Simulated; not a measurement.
## How far is PAW off for LaMg?

```yaml
crystal:
  lattice:
    - [3.96500, 0.00000, 0.00000]
    - [0.00000, 3.96500, 0.00000]
    - [0.00000, 0.00000, 3.96500]
  atoms:
    - { symbol: La, position: [0.50000, 0.50000, 0.50000] }
    - { symbol: Mg, position: [0.00437, 0.00437, 0.00437] }
```

Atoms are numbered in the order listed.

The conventional cell has a = 5.607 Å, b = 5.607 Å, c = 6.868 Å, α = 90.00°, β = 90.00°, γ = 120.00°. La (atom 1) is surrounded by 8 Mg at 3.40 to 3.46 Å. Around Mg (atom 2) lie 8 La at 3.40 to 3.46 Å.

The cell is COD entry 9008820, as deposited and not checked against the literature; nothing was relaxed. The listed cell was then made from it by scaling, straining or moving an atom.

Spin–orbit coupling is left out, though it moves levels of the heavy atoms by tenths of an eV or more.

All numbers are computed: DFT, PBE, PAW with the program's default frozen-core files, scalar-relativistic; DFT, PBE, all-electron PAW with datasets made for the crystal, scalar-relativistic; DFT, PBE, all-electron LAPW, scalar-relativistic.

For PAW: a Γ-centred 10×10×10 k mesh, Fermi–Dirac smearing of 0.08 eV, cutoff 420 eV, no spin polarisation. The crystal-made all-electron datasets (AE datasets) take a cutoff of 240 eV at this cell. LAPW targets a basis error of 0.25 meV/atom. The runs share mesh, smearing and spin set-up. Plane-wave (PAW) pressures include the program's estimate of the Pulay term.

Stress and pressure are positive in compression.

The change that made this cell: atom 2 (Mg) moved by (0.0173, 0.0173, 0.0173) Å.

| quantity | PAW | AE datasets | LAPW |
| --- | --- | --- | --- |
| pressure (GPa) | 0.08 | 0.08 | 0.08 |
| force on La1, x (eV/Å) | 0.050 | 0.050 | 0.050 |
| force on Mg2, x (eV/Å) | -0.050 | -0.050 | -0.050 |

PAW's pressure differs from the LAPW value by about 0.01 GPa or less. Datasets made for the crystal and LAPW share parts of one code, so their agreement isn't an independent check.

Timing: 3 timed runs behind this (inputs of 2 atoms) took 3.6 to 10 s of wall time each, on one thread of AMD EPYC 9R45 (Zen 5). Launch command: `dft run input.yaml --threads 1 --pin off --max-ram 2048MiB --backend cpu --events-out ev --progress --plain --runs-dir out`. The hosts were shared with other jobs. The program was a development build.
